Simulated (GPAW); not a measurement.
## GaN: relaxation of cell and atoms with PBEsol

Crystal: GaN.

```xyz
2
Lattice="0.0000 2.2535 2.2535 2.2535 0.0000 2.2535 2.2535 2.2535 0.0000" Properties=species:S:1:pos:R:3 pbc="T T T"
Ga    0.0000    0.0000    0.0000
N     1.1268    1.1268    1.1268
```

The cell is a database's computed one.

```json
{
  "Program": "GPAW 26.7.0",
  "Task": "relaxation of cell and atoms",
  "Functional": "PBEsol",
  "Potentials or basis": "PAW data sets generated in the run's folder for this functional",
  "Cutoff": "800 eV",
  "Basis": "pw",
  "k mesh": "10 × 10 × 10",
  "Occupations": "fermi-dirac, width 0.05 eV",
  "Spin": "no spin polarisation",
  "Maxiter": "150",
  "Optimizer": "BFGS",
  "Fmax": "0.02 eV/Å",
  "Max steps": "60",
  "Convergence": "density=1e-05 forces=0.0001"
}
```

The relaxed volume is 11.79 Å³/atom. The relaxed cell is a = 3.219 Å, b = 3.219 Å, c = 3.219 Å, α = 60.00°, β = 60.00°, γ = 60.00° and the space group after relaxing (to 0.05 Å) is F-43m (No. 216). The energy gained by relaxing is 8.6 meV/atom, the ionic steps are 3 and the pressure after relaxing is 0.2 GPa. The band gap on the k mesh is 1.59 eV, direct.

The path:
```csv
step,energy change (eV),largest force (eV/Å),pressure (GPa),volume (Å³)
1,0.0000,0.0000,6.70,22.89
2,-0.0091,0.0000,4.38,23.12
3,-0.0173,0.0000,0.16,23.59
```

Final structure:
```cif
data_structure
_symmetry_space_group_name_H-M 'P 1'
_symmetry_Int_Tables_number 1
_cell_length_a 3.2192
_cell_length_b 3.2192
_cell_length_c 3.2192
_cell_angle_alpha 60.000
_cell_angle_beta 60.000
_cell_angle_gamma 60.000
_cell_volume 23.59
loop_
_atom_site_label
_atom_site_type_symbol
_atom_site_fract_x
_atom_site_fract_y
_atom_site_fract_z
_atom_site_occupancy
Ga1 Ga 0.00000 0.00000 0.00000 1
N1 N 0.25000 0.25000 0.25000 1
```

Levels at points of the mesh, in eV from the valence-band top:
| k point | band 1 | band 2 | band 3 | band 4 | band 5 | band 6 | band 7 |
| --- | --- | --- | --- | --- | --- | --- | --- |
| (0.00, 0.00, 0.00) | -15.60 | 0.00 | 0.00 | 0.00 | 1.59 | 10.11 | 10.11 |
| (0.50, 0.50, 0.00) | -12.68 | -6.10 | -2.58 | -2.58 | 3.25 | 6.48 | 11.43 |
| (0.50, 0.50, 0.50) | -13.39 | -6.86 | -0.92 | -0.92 | 4.46 | 8.57 | 10.16 |

It took 92 s on 1 thread of Intel(R) Xeon(R) Processor @ 2.50GHz (Skylake/Cascade Lake) (shared host), peak memory 0.17 GiB.

Caveat: the data sets keep Ga 3d, Li 1s and Be 1s frozen, and some such compounds lay over 1.5 % in volume off other programs; the real-space grid changes only in steps as the cell moves. As with any semilocal functional, this PBEsol gap is likely too small.
